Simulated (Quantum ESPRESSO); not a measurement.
# SiC (Moissanite 3C) (F-43m) in Quantum ESPRESSO: a series of runs

One crystal, SiC (Moissanite 3C), is run at these levels: LDA; tasks: Wannier functions.

All numbers are computed with Quantum ESPRESSO 7.5; they aren't measurements. Logs are shortened: lines on timing, memory, paths and dates and some standing lists are left out, and cuts for length are marked.

**The experiment to reproduce.**

“Insight into the structural, elastic and electronic properties of a new orthorhombic 6O-SiC polytype”, 2020, pmc:7200658 quotes, for a bulk crystal of SiC: band gap 2.4 eV (indirect).

The results are compared with them further down.

## 1. The crystal as given

Symmetry: F-43m, No. 216, cubic system. Conventional cell: a = 4.358 Å, b = 4.358 Å, c = 4.358 Å, α = 90.00°, β = 90.00°, γ = 90.00°. Si (site symmetry -43m) is surrounded by 4 C at 1.89 Å. C (site symmetry -43m) has 4 Si at 1.89 Å as nearest neighbours.

## 2. Wannier functions, LDA

File pw.in:

```
&CONTROL
  calculation = 'scf'
  prefix = 'pwscf'
  outdir = './tmp'
  pseudo_dir = './pseudo'
  tprnfor = .true.
  tstress = .true.
  disk_io = 'low'
/
&SYSTEM
  ibrav = 0
  nat = 2
  ntyp = 2
  ecutwfc = 82
  nbnd = 9
  occupations = 'smearing'
  smearing = 'fd'
  degauss = 0.00367493
/
&ELECTRONS
  conv_thr = 4d-10
  electron_maxstep = 120
  mixing_beta = 0.5
/
ATOMIC_SPECIES
Si    28.0850 Si.upf
C     12.0110 C.upf
CELL_PARAMETERS angstrom
   0.0000000000    2.1790000000    2.1790000000
   2.1790000000    0.0000000000    2.1790000000
   2.1790000000    2.1790000000    0.0000000000
ATOMIC_POSITIONS crystal
Si     0.0000000000    0.0000000000    0.0000000000
C      0.7500000000    0.7500000000    0.7500000000
K_POINTS automatic
6 6 6 0 0 0
```

File nscf.in:

```
&CONTROL
  calculation = 'nscf'
  prefix = 'pwscf'
  outdir = './tmp'
  pseudo_dir = './pseudo'
  disk_io = 'low'
/
&SYSTEM
  ibrav = 0
  nat = 2
  ntyp = 2
  ecutwfc = 82
  nbnd = 16
  occupations = 'smearing'
  smearing = 'fd'
  degauss = 0.00367493
  nosym = .true.
  noinv = .true.
/
&ELECTRONS
  conv_thr = 1d-09
  electron_maxstep = 120
  mixing_beta = 0.5
  diago_full_acc = .true.
  startingwfc = 'random'
/
ATOMIC_SPECIES
Si    28.0850 Si.upf
C     12.0110 C.upf
CELL_PARAMETERS angstrom
   0.0000000000    2.1790000000    2.1790000000
   2.1790000000    0.0000000000    2.1790000000
   2.1790000000    2.1790000000    0.0000000000
ATOMIC_POSITIONS crystal
Si     0.0000000000    0.0000000000    0.0000000000
C      0.7500000000    0.7500000000    0.7500000000
K_POINTS crystal
216
  0.00000000   0.00000000   0.00000000 4.62962963e-03
  0.00000000   0.00000000   0.16666667 4.62962963e-03
  0.00000000   0.00000000   0.33333333 4.62962963e-03
  0.00000000   0.00000000   0.50000000 4.62962963e-03
  0.00000000   0.00000000   0.66666667 4.62962963e-03
  0.00000000   0.00000000   0.83333333 4.62962963e-03
[... 208 lines left out ...]
  0.83333333   0.83333333   0.66666667 4.62962963e-03
  0.83333333   0.83333333   0.83333333 4.62962963e-03
```

File pw2wan.in:

```
&INPUTPP
  prefix = 'pwscf'
  outdir = './tmp'
  seedname = 'w'
  write_mmn = .true.
  write_amn = .true.
/
```

File bands.in:

```
&CONTROL
  calculation = 'bands'
  prefix = 'pwscf'
  outdir = './tmp'
  pseudo_dir = './pseudo'
  disk_io = 'low'
/
&SYSTEM
  ibrav = 0
  nat = 2
  ntyp = 2
  ecutwfc = 82
  nbnd = 16
  occupations = 'smearing'
  smearing = 'fd'
  degauss = 0.00367493
/
&ELECTRONS
  conv_thr = 1d-08
  electron_maxstep = 120
  mixing_beta = 0.5
  diago_full_acc = .true.
  startingwfc = 'random'
/
ATOMIC_SPECIES
Si    28.0850 Si.upf
C     12.0110 C.upf
CELL_PARAMETERS angstrom
   0.0000000000    2.1790000000    2.1790000000
   2.1790000000    0.0000000000    2.1790000000
   2.1790000000    2.1790000000    0.0000000000
ATOMIC_POSITIONS crystal
Si     0.0000000000    0.0000000000    0.0000000000
C      0.7500000000    0.7500000000    0.7500000000
K_POINTS crystal
61
  0.00000000   0.00000000   0.00000000 1
  0.05555600   0.00000000   0.05555600 1
  0.11111100   0.00000000   0.11111100 1
  0.16666700   0.00000000   0.16666700 1
  0.22222200   0.00000000   0.22222200 1
  0.27777800   0.00000000   0.27777800 1
[... 53 lines left out ...]
  0.54166700   0.08333300   0.54166700 1
  0.50000000   0.00000000   0.50000000 1
```

File w.win:

```
num_wann = 8
num_bands = 16
guiding_centres = true
dis_froz_max = 12.58
dis_num_iter = 600
dis_mix_ratio = 0.5
dis_conv_tol = 1.0d-9
num_iter = 1200
search_shells = 100
kmesh_tol = 1.0d-4
conv_tol = 1.0d-8
conv_window = 4
num_print_cycles = 200
fermi_energy = 9.9207
bands_plot = true
write_hr = true
mp_grid = 6 6 6
begin projections
Si: s;p
C: s;p
end projections
begin unit_cell_cart
ang
  0.0000000000   2.1790000000   2.1790000000
  2.1790000000   0.0000000000   2.1790000000
  2.1790000000   2.1790000000   0.0000000000
end unit_cell_cart
begin atoms_frac
Si   0.0000000000   0.0000000000   0.0000000000
C    0.7500000000   0.7500000000   0.7500000000
end atoms_frac
begin kpoint_path
G   0.0000000000   0.0000000000   0.0000000000  X   0.5000000000   0.0000000000   0.5000000000
X   0.5000000000   0.0000000000   0.5000000000  W   0.5000000000   0.2500000000   0.7500000000
W   0.5000000000   0.2500000000   0.7500000000  K   0.3750000000   0.3750000000   0.7500000000
K   0.3750000000   0.3750000000   0.7500000000  G   0.0000000000   0.0000000000   0.0000000000
G   0.0000000000   0.0000000000   0.0000000000  L   0.5000000000   0.5000000000   0.5000000000
L   0.5000000000   0.5000000000   0.5000000000  U   0.6250000000   0.2500000000   0.6250000000
U   0.6250000000   0.2500000000   0.6250000000  W   0.5000000000   0.2500000000   0.7500000000
W   0.5000000000   0.2500000000   0.7500000000  L   0.5000000000   0.5000000000   0.5000000000
L   0.5000000000   0.5000000000   0.5000000000  K   0.3750000000   0.3750000000   0.7500000000
U   0.6250000000   0.2500000000   0.6250000000  X   0.5000000000   0.0000000000   0.5000000000
end kpoint_path
bands_num_points = 9
begin kpoints
  0.00000000   0.00000000   0.00000000
  0.00000000   0.00000000   0.16666667
  0.00000000   0.00000000   0.33333333
  0.00000000   0.00000000   0.50000000
  0.00000000   0.00000000   0.66666667
  0.00000000   0.00000000   0.83333333
[... 208 lines left out ...]
  0.83333333   0.83333333   0.66666667
  0.83333333   0.83333333   0.83333333
end kpoints
```

Potentials or basis: PseudoDojo 0.4.1 SR LDA standard.

Launch:

```
OMP_NUM_THREADS=1 pw.x -in pw.in > pw.out
OMP_NUM_THREADS=1 pw.x -in nscf.in > nscf.out
wannier90.x -pp w
OMP_NUM_THREADS=1 pw2wannier90.x -in pw2wan.in > pw2wan.out
wannier90.x w
OMP_NUM_THREADS=1 pw.x -in bands.in > bands.out
```

pw.out:

```text
This program is part of the open-source Quantum ESPRESSO suite
     for quantum simulation of materials; please cite
[... 9 lines left out ...]
     --------------------
     sticks:   dense  smooth     PW     G-vecs:    dense   smooth      PW
     Sum         769     769    241                14067    14067    2421

     Using Slab Decomposition

     bravais-lattice index     =            0
     lattice parameter (alat)  =       5.8233  a.u.
     unit-cell volume          =     139.6363 (a.u.)^3
     number of atoms/cell      =            2
     number of atomic types    =            2
     number of electrons       =         8.00
     number of Kohn-Sham states=            9
     kinetic-energy cutoff     =      82.0000  Ry
     charge density cutoff     =     328.0000  Ry
     scf convergence threshold =      4.0E-10
     mixing beta               =       0.5000
     number of iterations used =            8  plain     mixing
     Exchange-correlation= SLA  PW   NOGX NOGC
                           (   1   4   0   0   0   0   0)

     celldm(1)=   5.823326  celldm(2)=   0.000000  celldm(3)=   0.000000
     celldm(4)=   0.000000  celldm(5)=   0.000000  celldm(6)=   0.000000

     crystal axes: (cart. coord. in units of alat)
               a(1) = (   0.000000   0.707107   0.707107 )
               a(2) = (   0.707107   0.000000   0.707107 )
               a(3) = (   0.707107   0.707107   0.000000 )

     reciprocal axes: (cart. coord. in units 2 pi/alat)
               b(1) = ( -0.707107  0.707107  0.707107 )
               b(2) = (  0.707107 -0.707107  0.707107 )
               b(3) = (  0.707107  0.707107 -0.707107 )

     PseudoPot. # 1 for Si read from file:
     Si.upf
     Pseudo is Norm-conserving + core correction, Zval =  4.0
     Generated using ONCVPSP code by D. R. Hamann
     Using radial grid of 1510 points,  6 beta functions with:
                l(1) =   0
                l(2) =   0
                l(3) =   1
                l(4) =   1
                l(5) =   2
                l(6) =   2

     PseudoPot. # 2 for C  read from file:
     C.upf
     Pseudo is Norm-conserving + core correction, Zval =  4.0
     Generated using ONCVPSP code by D. R. Hamann
     Using radial grid of 1234 points,  4 beta functions with:
                l(1) =   0
                l(2) =   0
                l(3) =   1
                l(4) =   1

     atomic species   valence    mass     pseudopotential
     Si                4.00    28.08500     Si( 1.00)
     C                 4.00    12.01100     C ( 1.00)

     24 Sym. Ops. (no inversion) found

   Cartesian axes

     site n.     atom                  positions (alat units)
         1        Si     tau(   1) = (   0.0000000   0.0000000   0.0000000  )
         2        C      tau(   2) = (   1.0606602   1.0606602   1.0606602  )

     number of k points=    16  Fermi-Dirac smearing, width (Ry)=  0.0037
                       cart. coord. in units 2pi/alat
        k(    1) = (   0.0000000   0.0000000   0.0000000), wk =   0.0092593
        k(    2) = (   0.1178511   0.1178511  -0.1178511), wk =   0.0740741
        k(    3) = (   0.2357023   0.2357023  -0.2357023), wk =   0.0740741
        k(    4) = (  -0.3535534  -0.3535534   0.3535534), wk =   0.0370370
        k(    5) = (   0.2357023   0.0000000  -0.0000000), wk =   0.0555556
        k(    6) = (   0.3535534   0.1178511  -0.1178511), wk =   0.2222222
[... 8 lines left out ...]
        k(   15) = (  -0.1178511  -0.3535534   0.5892557), wk =   0.2222222
        k(   16) = (  -0.7071068   0.2357023   0.0000000), wk =   0.1111111

     Dense  grid:    14067 G-vectors     FFT dimensions: (  36,  36,  36)

     Initial potential from superposition of free atoms

     starting charge       7.9994, renormalised to       8.0000
     Starting wfcs are    8 randomized atomic wfcs +    1 random wfcs

     Self-consistent Calculation

     iteration #  1     ecut=    82.00 Ry     beta= 0.50
     Davidson diagonalization with overlap
     ethr =  1.00E-02,  avg # of iterations =  5.5

     total energy              =     -20.51662843 Ry
     estimated scf accuracy    <       0.45729731 Ry

     iteration #  2     ecut=    82.00 Ry     beta= 0.50
     Davidson diagonalization with overlap
     ethr =  5.72E-03,  avg # of iterations =  1.6

     total energy              =     -20.62850715 Ry
     estimated scf accuracy    <       0.02730832 Ry

     iteration #  3     ecut=    82.00 Ry     beta= 0.50
     Davidson diagonalization with overlap
     ethr =  3.41E-04,  avg # of iterations =  2.4
[... 22 lines left out ...]
     total energy              =     -20.63246798 Ry
     estimated scf accuracy    <       0.00000044 Ry

     iteration #  7     ecut=    82.00 Ry     beta= 0.50
     Davidson diagonalization with overlap
     ethr =  5.50E-09,  avg # of iterations =  2.1

     total energy              =     -20.63246807 Ry
     estimated scf accuracy    <       0.00000002 Ry

     iteration #  8     ecut=    82.00 Ry     beta= 0.50
     Davidson diagonalization with overlap
     ethr =  2.78E-10,  avg # of iterations =  2.1

     End of self-consistent calculation

          k = 0.0000 0.0000 0.0000 (  1807 PWs)   bands (ev):

    -6.0678   9.2599   9.2599   9.2599  15.5448  16.4573  16.4573  16.4573
    23.7523

          k = 0.1179 0.1179-0.1179 (  1769 PWs)   bands (ev):

    -5.5267   6.9034   8.9272   8.9272  15.5641  16.9743  16.9743  17.5365
    22.2002

          k = 0.2357 0.2357-0.2357 (  1742 PWs)   bands (ev):

    -3.9891   3.0939   8.4102   8.4102  14.8940  16.8134  16.8134  19.0602
    23.4573

          k =-0.3536-0.3536 0.3536 (  1772 PWs)   bands (ev):

    -2.4490   0.6941   8.2008   8.2008  14.6436  16.4065  16.4065  19.1872
    25.1863

          k = 0.2357 0.0000-0.0000 (  1760 PWs)   bands (ev):

    -5.3460   7.4980   8.1447   8.1447  14.7047  16.5619  18.1821  18.1821
    20.0487

          k = 0.3536 0.1179-0.1179 (  1742 PWs)   bands (ev):

    -4.1312   4.5068   7.4579   7.5079  14.0972  16.7479  18.1602  18.8035
    21.7768

          k =-0.2357-0.4714 0.4714 (  1755 PWs)   bands (ev):

    -2.3141   1.4742   6.4800   7.4986  14.0255  17.0025  18.0291  19.7724
    23.0529

          k =-0.1179-0.3536 0.3536 (  1763 PWs)   bands (ev):

    -2.9044   2.3345   6.0477   8.1010  14.8724  16.9252  17.5572  19.7563
    22.5758

          k = 0.0000-0.2357 0.2357 (  1759 PWs)   bands (ev):

    -4.6471   5.3839   6.8060   8.8792  16.1866  16.8060  17.2192  18.0922
    20.6057

          k = 0.4714 0.0000-0.0000 (  1752 PWs)   bands (ev):

    -3.2770   4.2424   6.6396   6.6396  11.8428  14.3581  21.2420  21.2420
    22.1406

          k =-0.1179-0.5893 0.5893 (  1748 PWs)   bands (ev):

    -1.6891   2.4209   4.8902   6.4698  11.9365  15.3607  21.2132  21.3255
    23.2736

          k =-0.0000-0.4714 0.4714 (  1756 PWs)   bands (ev):

    -1.3659   2.2126   3.5916   7.0759  13.0166  18.3237  19.9188  20.6499
    22.0131

          k =-0.7071 0.0000 0.0000 (  1724 PWs)   bands (ev):

    -0.9641   1.4315   6.0596   6.0596  10.5815  13.4551  23.0716  23.0716
    23.8066

          k =-0.2357-0.4714 0.7071 (  1750 PWs)   bands (ev):

    -2.6917   3.3357   5.1327   6.8252  14.0924  16.8944  17.7614  20.7895
    22.4258

          k =-0.1179-0.3536 0.5893 (  1742 PWs)   bands (ev):

    -1.3463   1.8633   4.5295   6.1182  14.3122  17.0701  19.4357  20.4280
    21.9999

          k =-0.7071 0.2357 0.0000 (  1742 PWs)   bands (ev):

    -0.7859   1.9439   4.7228   4.8523  13.2047  16.2316  19.9854  21.3075
    23.2140

     the Fermi energy is     9.9210 ev

!    total energy              =     -20.63246807 Ry
     estimated scf accuracy    <          2.2E-10 Ry
     smearing contrib. (-TS)   =      -0.00000001 Ry
     internal energy E=F+TS    =     -20.63246807 Ry

     The total energy is F=E-TS. E is the sum of the following terms:
     one-electron contribution =       5.54193645 Ry
     hartree contribution      =       2.31388712 Ry
     xc contribution           =      -7.55706987 Ry
     ewald contribution        =     -20.93122177 Ry

     convergence has been achieved in   8 iterations

     Forces acting on atoms (cartesian axes, Ry/au):

     atom    1 type  1   force =    -0.00000000   -0.00000000    0.00000000
     atom    2 type  2   force =     0.00000000    0.00000000   -0.00000000

     Total force =     0.000000     Total SCF correction =     0.000000

     Computing stress (Cartesian axis) and pressure

          total   stress  (Ry/bohr**3)                   (kbar)     P=      -49.26
  -0.00033486  -0.00000000   0.00000000          -49.26       -0.00        0.00
   0.00000000  -0.00033486   0.00000000            0.00      -49.26        0.00
  -0.00000000   0.00000000  -0.00033486           -0.00        0.00      -49.26

=------------------------------------------------------------------------------=
   JOB DONE.
=------------------------------------------------------------------------------=
```

Wall time 3.3 min (1 thread of Arm Neoverse V2, shared host); peak memory 0.12 GiB.

Results:

```yaml
Free_energy: -280.7190 eV
Pressure: -4.9 GPa
Band_gap_on_the_k_mesh: 1.32 eV, indirect (least direct gap 4.52 eV)
Band_gap_along_the_path: 1.32 eV, indirect (least direct gap 4.52 eV)
Total_Wannier_spread: 6.18 Å² over 8 functions
RMS_miss_of_the_Wannier_bands: 0.016 eV
```

Levels at the corners of the path, in eV from the valence-band top:
```
point  band 1  band 2  band 3  band 4  band 5  band 6  band 7  band 8  band 9
    Γ  -15.33    0.00    0.00    0.00    6.28    7.20    7.20    7.20   14.49
    X  -10.22   -7.83   -3.20   -3.20    1.32    4.20   13.81   13.81   14.55
    W   -9.98   -7.05   -5.02   -4.72    5.15    9.33    9.37    9.64   14.00
    K  -10.22   -7.30   -5.58   -2.61    3.05    7.66   11.71   12.30   12.86
    Γ  -15.33    0.00    0.00    0.00    6.28    7.20    7.20    7.20   14.49
    L  -11.71   -8.57   -1.06   -1.06    5.38    7.15    7.15    9.93   15.93
    U  -10.22   -7.30   -5.58   -2.61    3.05    7.66   11.71   12.30   12.86
    W   -9.98   -7.05   -5.02   -4.72    5.15    9.33    9.37    9.64   14.00
    L  -11.71   -8.57   -1.06   -1.06    5.38    7.15    7.15    9.93   15.93
    K  -10.22   -7.30   -5.58   -2.61    3.05    7.66   11.71   12.30   12.86
    U  -10.22   -7.30   -5.58   -2.61    3.05    7.66   11.71   12.30   12.86
    X  -10.22   -7.83   -3.20   -3.20    1.32    4.20   13.81   13.81   14.55
```

Wannier functions:
| function | nearest atom | distance (Å) | spread (Å²) | on-site energy from the reference level (eV) |
| --- | --- | --- | --- | --- |
| 1 | 1 Si | 0.84 | 0.78 | 4.21 |
| 2 | 1 Si | 0.84 | 0.78 | 4.22 |
| 3 | 1 Si | 0.84 | 0.78 | 4.22 |
| 4 | 1 Si | 0.84 | 0.78 | 4.22 |
| 5 | 2 C | 0.41 | 0.76 | -2.11 |
| 6 | 2 C | 0.41 | 0.76 | -2.15 |
| 7 | 2 C | 0.41 | 0.76 | -2.15 |
| 8 | 2 C | 0.41 | 0.76 | -2.15 |

Parts of the spread (Å²): invariant 5.36, diagonal 0.007, off-diagonal 0.82, total 6.18. Against the direct bands the interpolation misses by 16 meV (root mean square) and 77 meV at most, for states up to 1 eV over the reference level.

Caveat: the Wannier minimisation didn't converge.

(Continued in part 2 of 3.)
